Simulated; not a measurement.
# Sc2Si2O7: a O atom hops into a vacancy

Aim: the barrier for O13 to jump 2.69 Å into the empty O site beside it, in a 1×1×2 supercell of Sc2Si2O7 with one O atom removed. The band relaxes its own ends first.

All numbers below are computed with an electronic-structure code (DFT PBE, plane waves, PAW, scalar-relativistic, no spin polarisation).

## 1. The system as given

The cell holds 21 atoms (O13Sc4Si4): a = 5.343 Å, b = 5.343 Å, c = 9.352 Å, α = 82.28°, β = 82.28°, γ = 105.15°.

The empty site lies at (5.75, 0.00, -7.84) Å, and O13 starts at (6.24, 1.32, -5.54) Å. All atoms were shaken by about 0.02 Å to break the symmetry.

The coordinates stand in the first input below.

## 2. The band

crystal.atoms is the first end and neb.final_atoms the second, which differs in O13 alone.

input.yaml reads:

```yaml
crystal:
  lattice:
    - [3.247246, 4.243441, 0.0]
    - [3.247246, -4.243441, 0.0]
    - [2.067092, 0.0, -9.120432]
  atoms:
    - { symbol: O, position: [0.39531722, 0.08126415, 0.39128739] }
    - { symbol: O, position: [0.92137339, 0.60591689, 0.10715296] }
    - { symbol: O, position: [0.60856962, 0.92199069, 0.10676556] }
    - { symbol: O, position: [0.07733768, 0.39042258, 0.39416648] }
    - { symbol: O, position: [0.00110894, -0.00423469, 0.24982911] }
    - { symbol: O, position: [0.40335902, 0.40357868, 0.13752064] }
    - { symbol: O, position: [0.6087674, 0.60625991, 0.35995688] }
    - { symbol: Sc, position: [0.31123814, 0.68541668, 0.00381185] }
    - { symbol: Sc, position: [0.6944077, 0.30172668, 0.00269917] }
    - { symbol: Si, position: [0.22888567, 0.2292338, 0.29758206] }
    - { symbol: Si, position: [0.77952891, 0.7736538, 0.20280484] }
    - { symbol: O, position: [0.39665343, 0.07230992, 0.89045345] }
    - { symbol: O, position: [0.92253534, 0.61082903, 0.60795053] }
    - { symbol: O, position: [0.60915305, 0.91900587, 0.60514905] }
    - { symbol: O, position: [0.07827333, 0.39749467, 0.89382056] }
    - { symbol: O, position: [0.00222618, -0.00458418, 0.75072336] }
    - { symbol: O, position: [0.39426532, 0.39001928, 0.64242012] }
    - { symbol: Sc, position: [0.31578818, 0.68286698, 0.50261181] }
    - { symbol: Sc, position: [0.69279996, 0.3140768, 0.49784712] }
    - { symbol: Si, position: [0.22452302, 0.22013099, 0.79594235] }
    - { symbol: Si, position: [0.77654252, 0.7788983, 0.7071439] }
kpoints:
  mp_grid: { grid: [3, 3, 2] }
magnetization:
  spin_polarized: false
scf:
  occupations: { method: fermi_dirac, width: 0.05 }
hamiltonian:
  pseudopotentials: { kind: paw }
  xc: pbe
basis:
  ecutwfc: 420
neb:
  images: 5
  relax_end_points: true
  climbing: true
  f_tol: 0.1
  max_iterations: 40
  order_check: false
  final_atoms:
    - { symbol: O, position: [0.39531722, 0.08126415, 0.39128739] }
    - { symbol: O, position: [0.92137339, 0.60591689, 0.10715296] }
    - { symbol: O, position: [0.60856962, 0.92199069, 0.10676556] }
    - { symbol: O, position: [0.07733768, 0.39042258, 0.39416648] }
    - { symbol: O, position: [0.00110894, -0.00423469, 0.24982911] }
    - { symbol: O, position: [0.40335902, 0.40357868, 0.13752064] }
    - { symbol: O, position: [0.6087674, 0.60625991, 0.35995688] }
    - { symbol: Sc, position: [0.31123814, 0.68541668, 0.00381185] }
    - { symbol: Sc, position: [0.6944077, 0.30172668, 0.00269917] }
    - { symbol: Si, position: [0.22888567, 0.2292338, 0.29758206] }
    - { symbol: Si, position: [0.77952891, 0.7736538, 0.20280484] }
    - { symbol: O, position: [0.39665343, 0.07230992, 0.89045345] }
    - { symbol: O, position: [0.61224097, 0.61233544, 0.85947409] }
    - { symbol: O, position: [0.60915305, 0.91900587, 0.60514905] }
    - { symbol: O, position: [0.07827333, 0.39749467, 0.89382056] }
    - { symbol: O, position: [0.00222618, -0.00458418, 0.75072336] }
    - { symbol: O, position: [0.39426532, 0.39001928, 0.64242012] }
    - { symbol: Sc, position: [0.31578818, 0.68286698, 0.50261181] }
    - { symbol: Sc, position: [0.69279996, 0.3140768, 0.49784712] }
    - { symbol: Si, position: [0.22452302, 0.22013099, 0.79594235] }
    - { symbol: Si, position: [0.77654252, 0.7788983, 0.7071439] }
```

Started as:

```sh
> dft run input.yaml --threads 4 --pin off --max-ram 8192MiB --backend cpu --events-out ev --progress --plain --runs-dir out
```

The program printed, cut to the lines that bear on the results:

```text
Warning: neb: disabling space-group detection — the band's intermediate images generally break the endpoint symmetry, so no spatial operation reduces the k-mesh or symmetrises the density, except that a semilocal band can use its path's symmetry ahead of convergence; time reversal is [...]
Warning: RAYON_NUM_THREADS=4 ignored (pool sized by the plan → 4); use --threads N
[...]
Pseudopotentials: kind: paw
Pseudopotential: O, paw, valence charge 6, recommended cutoff 420 eV (normal), O.paw
Pseudopotential: Sc, paw, valence charge 11, recommended cutoff 420 eV (normal), Sc.paw
Pseudopotential: Si, paw, valence charge 4, recommended cutoff 420 eV (normal), Si.paw
Functional definition: PBE
[...]
parallel-image band execution: 4 concurrent image workers
NEB image 0
Crystal: 21 atoms, lattice volume = 251.350 Å³
Basis set: ecut = 420 eV, 4871 PW (Γ), exchange–correlation on 72×72×128 points (8 copies of the dense FFT grid, shifted against one another)
Bands: 90, of which v1, the nominal top of the filled ones, is band 69 counted from 1 (68 counted from 0)
Symmetry: 1 space group operations
k-points: 10 of 18 (time reversal used)
[...]
SCF iter   1: F=—  HF=-18493.999911 eV  |F-HF|=—  |Δ(HF+E_count)|=         —  Δρ=3.72e-3  dr2=6.30e-2  ethr=1.77e-3  ⟨swp⟩=6.0  Hψ=3820  notcnv=0  defer=3
[...]
NSCF: frozen V_eff on 10 k-points
NEB image 6
[...]
NSCF: frozen V_eff on 10 k-points
NEB end point (image 0): max|allowed force component| = 2.899e0 eV/Å (the criterion of neb.relax_end_points is 2.000e-2)
NEB end point (image 6): max|allowed force component| = 3.061e0 eV/Å (the criterion of neb.relax_end_points is 2.000e-2)
NEB image 0, for its relaxation
[...]
NEB image 0, for its relaxation
[...]
NEB image 0, for its relaxation
[...]
NEB image 0, for its relaxation
[...]
NEB image 0, for its relaxation
[...]
NEB image 0, for its relaxation
SCF iter   1: F=—  HF=-18494.697847 eV  |F-HF|=—  |Δ(HF+E_count)|=         —  Δρ=5.97e-4  dr2=7.39e-4  ethr=5.69e-6  ⟨swp⟩=4.0  Hψ=2052  notcnv=0  defer=146
```

## 3. More of the same log

The log, continued, cut to the lines that bear on the results:

```text
[...]
SCF iter   2: F=—  HF=-18494.697743 eV  |F-HF|=—  |Δ(HF+E_count)|=   1.04e-4  Δρ=3.21e-4  dr2=2.07e-4  ethr=5.36e-7  ⟨swp⟩=1.0  Hψ=1040  notcnv=0  defer=146
[...]
NEB image 0
[...]
NSCF: frozen V_eff on 10 k-points
NEB end point (image 0): relaxed in 42 SCF iterations, 0.705745 eV lower, largest move of an atom 0.249 Å; not tested for a saddle point
NEB image 6, for its relaxation
[...]
NEB image 6, for its relaxation
[...]
NEB image 6, for its relaxation
[...]
NEB image 6, for its relaxation
[...]
NEB image 6, for its relaxation
[...]
NEB image 6, for its relaxation
[...]
NEB image 6, for its relaxation
[...]
NEB image 6
[...]
NSCF: frozen V_eff on 10 k-points
NEB end point (image 6): relaxed in 54 SCF iterations, 0.913782 eV lower, largest move of an atom 0.318 Å; not tested for a saddle point
NEB image 1
[...]
NEB image 2
[...]
SCF iter   9: F=—  HF=-18451.114566 eV  |F-HF|=—  |Δ(HF+E_count)|=   1.07e-5  Δρ=6.27e-5  dr2=1.09e-5  ethr=1.17e-7  ⟨swp⟩=2.0  Hψ=1342  notcnv=0  defer=70
```

## 4. More of the same log

Output, continued, cut to the lines that bear on the results:

```text
SCF iter  10: F=—  HF=-18451.114505 eV  |F-HF|=—  |Δ(HF+E_count)|=   6.08e-5  Δρ=2.77e-5  dr2=2.00e-6  ethr=7.91e-9  ⟨swp⟩=2.0  Hψ=1424  notcnv=0  defer=70
[...]
NEB image 3
[...]
NEB image 4
[...]
NEB image 5
[...]
SCF iter  10: F=-18489.071519 eV  HF=-18489.071519 eV  |F-HF|=4.55e-9  |Δ(HF+E_count)|=   7.21e-9  Δρ=2.06e-6  dr2=1.11e-8  ethr=7.25e-11  ⟨swp⟩=4.0  Hψ=2780  notcnv=0
[...]
NEB iter   1: max|band force component| = 3.239e2 eV/Å  barrier→ = 93.8946 eV  barrier← = 93.7201 eV  Δτ_max = 0.2000 Å  (90 SCF iters)
[...]
NEB iter   8: max|band force component| = 1.235e0 eV/Å  barrier→ = 2.7786 eV  barrier← = 2.6040 eV  Δτ_max = 0.1166 Å  (40 SCF iters)
[...]
NEB iter  15: max|band force component| = 2.850e0 eV/Å  barrier→ = 3.8353 eV  barrier← = 3.6608 eV  CI = image 2  Δτ_max = 0.0982 Å  (45 SCF iters)
[...]
    - { symbol: Si, position: [0.7723403167454591, 0.7738475982156915, 0.20770194178313237] }
    - { symbol: O, position: [0.40610122191908204, 0.0942039945248927, 0.8955819742463537] }
    - { symbol: O, position: [0.8966831646929376, 0.5624419250469841, 0.628350176216722] }
    - { symbol: O, position: [0.5782388159885881, 0.9043543757976151, 0.6217688204795304] }
    - { symbol: O, position: [0.09526108316253296, 0.4168422414335598, 0.8951407505881639] }
    - { symbol: O, position: [-0.04831943703242564, -0.03229312919110633, 0.804640358384019] }
    - { symbol: O, position: [0.3585620469971697, 0.3625108759488495, 0.6379372813281796] }
    - { symbol: Sc, position: [0.29626891046685633, 0.6825605763341684, 0.5035024557294062] }
    - { symbol: Sc, position: [0.6776982542430601, 0.2991489263559257, 0.5028175115737109] }
    - { symbol: Si, position: [0.21576681196533354, 0.22148394995257437, 0.8044022896217432] }
    - { symbol: Si, position: [0.8342807198849947, 0.8283446643523494, 0.6717803937468048] }
```

Run time: 19 min. Hardware: 4 threads of Intel Xeon Platinum 8259CL at 2.50GHz (Skylake/Cascade Lake), shared host; peak memory 2.1 GiB.

## 5. The band, image by image

Images 0 and 6 are the ends. Energies count from image 0; the path length is the program's own measure over all atoms.

| image | path (Å) | energy (eV) | O13 x y z (Å) | band force (eV/Å) |
| --- | --- | --- | --- | --- |
| 0 | 0.000 | 0.0000 | 6.19 1.35 -5.59 | - |
| 1 | 0.445 | 0.9175 | 6.13 1.41 -5.63 | 0.058 |
| 2* | 0.890 | 3.0281 | 6.04 1.42 -5.73 | 0.085 |
| 3 | 1.816 | 2.0951 | 5.68 1.31 -6.36 | 0.019 |
| 4 | 2.742 | 1.4731 | 5.59 0.89 -7.07 | 0.016 |
| 5 | 3.668 | 0.5236 | 5.64 0.32 -7.60 | 0.011 |
| 6 | 4.592 | 0.1745 | 5.73 0.04 -7.82 | - |

The star marks the climbing image.

image, energy (eV) and a bar:
```
        0      0.000 
        1      0.917 #########
        2      3.028 ##############################
        3      2.095 #####################
        4      1.473 ###############
        5      0.524 #####
        6      0.175 ##
```

The top of the band by iteration:

| iteration | highest image above image 0 (eV) | largest band force (eV/Å) |
| --- | --- | --- |
| 1 | 93.8946 | 323.886 |
| 4 | 6.3311 | 16.704 |
| 7 | 2.7523 | 2.267 |
| 10 | 2.6959 | 0.551 |
| 13 | 2.7367 | 3.497 |
| 16 | 3.8464 | 1.786 |
| 19 | 3.4278 | 0.558 |
| 22 | 3.1387 | 1.468 |
| 25 | 3.0201 | 0.713 |
| 28 | 3.0339 | 0.151 |
| 30 | 3.0281 | 0.085 |

The band as a trajectory file:

```xyz
21
Lattice="3.247 4.243 0.000 3.247 -4.243 0.000 2.067 0.000 -9.120" Properties=species:S:1:pos:R:3 pbc="T T T" image=0 dE=0.0000
O     2.371    1.371   -3.550
O     5.205    1.352   -0.928
O     5.205   -1.325   -0.928
O     2.371   -1.344   -3.550
O     0.560    0.014   -2.212
O     2.904    0.013   -1.203
O     4.696    0.013   -3.283
Sc    3.283   -1.637    0.033
Sc    3.283    1.663    0.034
Si    2.120    0.013   -2.662
Si    5.478    0.013   -1.852
O     3.458    1.350   -8.129
O     6.189    1.351   -5.588
O     6.188   -1.325   -5.588
O     3.458   -1.323   -8.129
O     1.466    0.013   -7.033
O     3.803    0.013   -5.805
Sc    4.289   -1.633   -4.588
Sc    4.289    1.660   -4.588
Si    3.064    0.013   -7.256
Si    6.338    0.013   -6.626
21
Lattice="3.247 4.243 0.000 3.247 -4.243 0.000 2.067 0.000 -9.120" Properties=species:S:1:pos:R:3 pbc="T T T" image=1 dE=0.9175
O     2.356    1.370   -3.552
O     5.167    1.358   -0.988
O     5.206   -1.358   -0.994
O     2.326   -1.355   -3.552
O     0.542    0.075   -2.209
O     2.917   -0.007   -1.244
O     4.715   -0.007   -3.332
Sc    3.315   -1.661   -0.013
Sc    3.313    1.649    0.022
Si    2.091    0.009   -2.662
Si    5.454    0.004   -1.870
O     3.478    1.338   -8.151
O     6.130    1.410   -5.633
O     6.165   -1.358   -5.586
O     3.512   -1.358   -8.147
O     1.465   -0.051   -7.241
O     3.681   -0.004   -5.788
Sc    4.229   -1.617   -4.569
Sc    4.225    1.617   -4.569
Si    3.111   -0.013   -7.312
Si    6.541    0.018   -6.421
21
Lattice="3.247 4.243 0.000 3.247 -4.243 0.000 2.067 0.000 -9.120" Properties=species:S:1:pos:R:3 pbc="T T T" image=2 dE=3.0281
O     2.366    1.372   -3.556
O     5.157    1.346   -1.011
O     5.198   -1.368   -1.019
O     2.329   -1.376   -3.565
O     0.539    0.068   -2.224
O     2.913   -0.018   -1.267
O     4.717   -0.019   -3.360
Sc    3.309   -1.689   -0.057
Sc    3.305    1.657   -0.020
Si    2.086   -0.002   -2.689
Si    5.450   -0.006   -1.894
O     3.476    1.324   -8.168
O     6.037    1.418   -5.731
O     6.100   -1.384   -5.671
O     3.513   -1.365   -8.164
O     1.401   -0.068   -7.339
O     3.660   -0.017   -5.818
Sc    4.219   -1.639   -4.592
Sc    4.211    1.606   -4.586
Si    3.083   -0.024   -7.336
Si    6.788    0.025   -6.127
21
Lattice="3.247 4.243 0.000 3.247 -4.243 0.000 2.067 0.000 -9.120" Properties=species:S:1:pos:R:3 pbc="T T T" image=3 dE=2.0951
O     2.488    1.385   -3.497
O     5.119    1.277   -0.981
O     5.260   -1.389   -0.986
O     2.347   -1.401   -3.582
O     0.592    0.123   -2.177
O     2.935   -0.048   -1.219
O     4.765   -0.046   -3.365
Sc    3.247   -1.801   -0.175
Sc    3.246    1.692    0.125
Si    2.140   -0.009   -2.702
Si    5.493   -0.039   -1.915
O     3.396    1.302   -8.177
O     5.684    1.306   -6.356
O     6.199   -1.293   -5.593
O     3.569   -1.289   -8.241
O     1.316   -0.124   -7.348
O     3.547   -0.110   -5.814
Sc    4.337   -1.683   -4.633
Sc    4.239    1.576   -4.711
Si    2.970   -0.049   -7.324
Si    6.888    0.239   -5.908
21
Lattice="3.247 4.243 0.000 3.247 -4.243 0.000 2.067 0.000 -9.120" Properties=species:S:1:pos:R:3 pbc="T T T" image=4 dE=1.4731
O     2.444    1.357   -3.537
O     5.134    1.295   -0.965
O     5.241   -1.382   -0.982
O     2.339   -1.394   -3.602
O     0.568    0.100   -2.226
O     2.922   -0.020   -1.236
O     4.734   -0.020   -3.331
Sc    3.253   -1.751   -0.160
Sc    3.271    1.677    0.208
Si    2.125   -0.024   -2.682
Si    5.481   -0.033   -1.874
O     3.306    1.350   -8.160
O     5.594    0.887   -7.068
O     6.240   -1.240   -5.501
O     3.635   -1.259   -8.209
O     1.425   -0.265   -7.257
O     3.580   -0.081   -5.758
Sc    4.370   -1.635   -4.584
Sc    4.199    1.587   -4.624
Si    3.053   -0.023   -7.307
Si    6.782    0.273   -6.105
21
Lattice="3.247 4.243 0.000 3.247 -4.243 0.000 2.067 0.000 -9.120" Properties=species:S:1:pos:R:3 pbc="T T T" image=5 dE=0.5236
O     2.366    1.346   -3.569
O     5.204    1.367   -0.978
O     5.206   -1.334   -0.964
O     2.367   -1.380   -3.633
O     0.546   -0.003   -2.284
O     2.898    0.018   -1.263
O     4.697    0.006   -3.304
Sc    3.275   -1.600   -0.007
Sc    3.279    1.670    0.091
Si    2.108   -0.032   -2.696
Si    5.476    0.010   -1.856
O     3.311    1.361   -8.150
O     5.636    0.317   -7.598
O     6.217   -1.236   -5.470
O     3.544   -1.326   -8.148
O     1.508   -0.284   -7.084
O     3.726    0.022   -5.763
Sc    4.339   -1.598   -4.582
Sc    4.180    1.634   -4.544
Si    3.103   -0.005   -7.283
Si    6.631    0.224   -6.259
21
Lattice="3.247 4.243 0.000 3.247 -4.243 0.000 2.067 0.000 -9.120" Properties=species:S:1:pos:R:3 pbc="T T T" image=6 dE=0.1745
O     2.313    1.277   -3.635
O     5.261    1.330   -0.986
O     5.154   -1.367   -0.983
O     2.429   -1.424   -3.673
O     0.531   -0.212   -2.352
O     2.859   -0.019   -1.298
O     4.679   -0.009   -3.312
Sc    3.266   -1.583    0.060
Sc    3.261    1.609   -0.019
Si    2.099   -0.090   -2.744
Si    5.481   -0.033   -1.875
O     3.424    1.384   -8.149
O     5.732    0.042   -7.821
O     6.273   -1.253   -5.499
O     3.292   -1.298   -8.130
O     1.530    0.297   -6.755
O     3.890   -0.001   -5.836
Sc    4.347   -1.630   -4.619
Sc    4.236    1.621   -4.563
Si    3.056    0.068   -7.251
Si    6.423    0.248   -6.286
```

## 6. Results

| quantity | value |
| --- | --- |
| relaxation of the ends | 0.706 eV lower, moves up to 0.25 Å; 0.914 eV lower, moves up to 0.32 Å |
| barrier forwards | 3.03 eV |
| barrier backwards | 2.85 eV |
| second end relative to first | +0.175 eV |
| highest image | 2 of 0 to 6, climbing |
| band iterations | 30 |

What this shows: The top lies 3.03 eV above the first end, or 117 kT at room temperature; with a typical attempt rate of 10^13 per second that is roughly 10^-38 events a second. The second end lies 0.17 eV above the first, so the ends are not equivalent, and the barrier differs by direction (3.03 forwards, 2.85 eV back). The input switches the test of curvatures off, so the top was not shown to be a first-order saddle. In 21 atoms the vacancy feels its images, and neither cell size nor mesh was tested.
